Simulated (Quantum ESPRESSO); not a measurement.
A run of Quantum ESPRESSO 7.5:

File pw.in:

```
&CONTROL
  calculation = 'scf'
  prefix = 'pwscf'
  outdir = './tmp'
  pseudo_dir = './pseudo'
  tprnfor = .true.
  tstress = .true.
  disk_io = 'low'
/
&SYSTEM
  ibrav = 0
  celldm(1) = 8
  nat = 6
  ntyp = 2
  ecutwfc = 68
  ecutrho = 544
  nbnd = 36
  occupations = 'smearing'
  smearing = 'fd'
  degauss = 0.00367493
/
&ELECTRONS
  conv_thr = 1.2d-09
  electron_maxstep = 120
  mixing_beta = 0.5
/
ATOMIC_SPECIES
Sn   118.7100 sn_pbesol_v1.4.uspp.F.UPF
S     32.0600 s_pbesol_v1.4.uspp.F.UPF
CELL_PARAMETERS alat
  0.8682929850256   0.0000000000000   0.0000000000000
 -0.4341464925010   0.7519637829518   0.0000000000000
  0.0000000000000   0.0000000000000   2.9146541947036
ATOMIC_POSITIONS crystal
Sn     0.6666666667    0.3333333333    0.1250100700
Sn     0.3333333333    0.6666666667    0.6250100700
S      0.0000000000    0.0000000000    0.5065878100
S      0.0000000000    0.0000000000    0.0065878100
S      0.3333333333    0.6666666667    0.2434041200
S      0.6666666667    0.3333333333    0.7434041200
K_POINTS automatic
8 8 3 0 0 0
```

pp_density.in

```
&INPUTPP
  prefix = 'pwscf'
  outdir = './tmp'
  filplot = 'density.dat'
  plot_num = 0
/
&PLOT
  nfile = 1
  filepp(1) = 'density.dat'
  iflag = 3
  output_format = 6
  fileout = 'density.cube'
/
```

File pp_potential.in:

```
&INPUTPP
  prefix = 'pwscf'
  outdir = './tmp'
  filplot = 'potential.dat'
  plot_num = 11
/
&PLOT
  nfile = 1
  filepp(1) = 'potential.dat'
  iflag = 3
  output_format = 6
  fileout = 'potential.cube'
/
```

Potentials or basis: GBRV 1.5 PBEsol.

Launch:

```sh
$ OMP_NUM_THREADS=1 mpirun -n 2 pw.x -nk 2 -in pw.in > pw.out
$ OMP_NUM_THREADS=1 mpirun -n 1 pp.x -in pp_density.in > pp_density.out
$ OMP_NUM_THREADS=1 mpirun -n 1 pp.x -in pp_potential.in > pp_potential.out
```

Hardware: 2 MPI ranks on AMD EPYC 7571, on a shared host.

Problem. How long does it take, and how much memory?

Solution. It took 4.7 min on 2 MPI ranks on AMD EPYC 7571, on a shared host, peak memory 1 GiB a rank. Counts: scf iterations 12, k pools 2, bands 36, k points 20, g dense 208853.
